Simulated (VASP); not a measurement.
Wanted: the native input for a VASP 6.6.1 run.

- Task: single point
- Functional: PBE
- Potentials or basis: VASP PAW PBE potentials, release 64 (Ti_sv, Ru_pv)
- Cutoff: 520 eV
- k mesh: 16 × 16 × 16
- Occupations: gaussian, width 0.15 eV
- Spin: no spin polarisation
- Dipole correction: no
- Further INCAR settings: ALGO = Fast; EDIFF = 1e-06; NBANDS = 20

The structure of TiRu lies in POSCAR:

```
TiRu
1.0
    3.1590100000      0.0000000000      0.0000000000
    0.0000000000      3.0670000000      0.0000000000
    0.0000000000      0.0000000000      3.0670000000
Ti Ru
1 1
Direct
    0.5000000000      0.5000000000      0.5000000000
    0.0000000000      0.0000000000      0.0000000000
```

The cell isn't the ideal one: strain +0.0300 x Voigt [1, 0, 0, 0, 0, 0], atoms carried along.

One way to write it, as run:

INCAR

```
PREC = Accurate
ENCUT = 520
EDIFF = 1E-6
ISMEAR = 0
SIGMA = 0.15
LREAL = F
LASPH = T
NELM = 60
ALGO = Fast
ISIF = 2
LWAVE = F
LCHARG = F
GGA = PE
NBANDS = 20
```

KPOINTS

```
Automatic mesh
0
Gamma
  16 16 16
```

Potentials or basis: VASP PAW PBE potentials, release 64 (Ti_sv, Ru_pv).

Launch:

```console
$ cat potpaw_PBE.64/Ti_sv/POTCAR potpaw_PBE.64/Ru_pv/POTCAR > POTCAR
$ mpirun -np 1 vasp_std > vasp.out
```

Results of the run:

* Pressure: -3.3 GPa
* Band gap on the k mesh: none (metal or under the smearing width)

Run time: 2.9 min on 1 thread of Intel(R) Xeon(R) Platinum 8488C (Sapphire Rapids), on a shared host, peak memory 0.34 GiB.
